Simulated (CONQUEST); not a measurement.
The system is ZrSe2.

```
Zr Se
1.0
     3.79800    0.00000    0.00000
     0.00000    6.19200    0.00000
     0.00000    0.00000    6.57833
Zr Se
2 4
Direct
  0.00000 0.00000 0.00000
  0.50000 0.00000 0.50000
  0.00000 0.75000 0.33333
  0.50000 0.75000 0.83333
  0.00000 0.25000 0.66667
  0.50000 0.25000 0.16667
```

```yaml
Program: CONQUEST 1.3
Task: single point
Functional: PBE
Potentials_or_basis: PseudoDojo NC PBE, DZP, grid cutoff 120 Ha
k_mesh: 7 × 5 × 4
Occupations: fermi-dirac, width 0.05 eV
Spin: no spin polarisation
```

On this cell: pressure 2.1 GPa; largest force 0.473 eV/Å; band gap on the k mesh 0.30 eV.

The same run follows on a disturbed copy (atoms moved at random, drawn with an rms of 0.05 Å):

```
CELL_PARAMETERS angstrom
3.79800 0.00000 0.00000
0.00000 6.19200 0.00000
0.00000 0.00000 6.57833
ATOMIC_POSITIONS crystal
Zr 0.49495 0.99984 0.50471
Zr 0.99495 0.99984 0.00471
Se 0.49244 0.74845 0.83478
Se 0.99244 0.74845 0.33478
Se 0.00623 0.25180 0.66916
Se 0.50623 0.25180 0.16916
```

Question: What changes?

Answer: The energy moves by -1.3 meV/atom; pressure 1.7 GPa; largest force 0.389 eV/Å; band gap on the k mesh 0.27 eV.

Forces in eV/Å, atoms in the order of the input:
```
Zr   0.028  0.008 -0.039
Zr   0.028  0.008 -0.039
Se   0.150 -0.354  0.022
Se   0.150 -0.354  0.022
Se  -0.191  0.338  0.033
Se  -0.191  0.338  0.033
```

Stress tensor (GPa, compression positive):
```
 1.15 -0.95 -0.32
-0.95  3.04 -0.10
-0.32 -0.10  1.04
```

The forces don't sum to zero, so they hold noise of the program's grid.

Caveats: the box holds several primitive cells, so bands are folded and the points are those of the box's own zone; an odd mesh through Γ misses points on the zone boundary, where band edges often lie; the basis of atomic orbitals isn't converged, which shifts pressures, moduli and gaps; this functional lacks dispersion, which binds the layers, so the pressure and a relaxed spacing across them are unreliable (some runs).

Time and hardware: of two timed runs behind this (PBE single point), the shorter took 2.2 min of wall time and the longer 2.3 min, on one thread of Intel Xeon Platinum 8259CL (Skylake/Cascade Lake). Launch command: `Conquest`. The hosts were shared with other jobs, which can slow a run.
